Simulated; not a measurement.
Re2C: single point with PBE

The system is Re2C.

```
CELL_PARAMETERS angstrom
2.85577 0.00000 0.00000
-1.42789 2.47317 0.00000
0.00000 0.00000 9.86286
ATOMIC_POSITIONS crystal
Re 0.33465 0.68127 0.89392
Re 0.65119 0.31074 0.38831
Re 0.66456 0.32123 0.11125
Re 0.33004 0.66849 0.60803
C 0.65738 0.32748 0.75278
C 0.33200 0.64426 0.25346
```

The cell is a database's computed one.

The cell isn't the ideal one: atoms moved at random, drawn with an rms of 0.05 Å.

```json
{
  "Program": "unnamed code",
  "Task": "single point",
  "Functional": "PBE",
  "Potentials or basis": "built-in PAW",
  "Cutoff": "420 eV (not typed: the program's choice for these potentials)",
  "k mesh": "11 × 11 × 3",
  "Occupations": "fermi-dirac, width 0.05 eV",
  "Spin": "no spin polarisation"
}
```

```json
{
  "Pressure": "3.1 GPa",
  "Largest force": "1.653 eV/Å",
  "Band gap on the k mesh": "none (metal or under the smearing width)"
}
```

Forces on the atoms (eV/Å):
```
Re   0.145 -0.806 -0.122
Re   0.383  0.390  1.560
Re  -0.053  0.224 -0.733
Re  -0.060 -0.453  0.295
C    0.039  0.527 -0.383
C   -0.453  0.117 -0.617
```

Stress tensor (GPa, compression positive):
```
 1.43 -0.38  0.23
-0.38  3.02 -0.11
 0.23 -0.11  4.83
```

Levels at points of the mesh, in eV from the Fermi level:
```tsv
k point	band 32	band 33	band 34	band 35	band 36	band 37
(0.00, 0.00, 0.00)	-1.97	-1.91	-1.84	0.13	0.28	0.29
```

It took 27 s on 2 threads of Arm Neoverse V2 (shared host), peak memory 0.6 GiB.

Spin-orbit coupling is left out, which matters for the levels of Re.
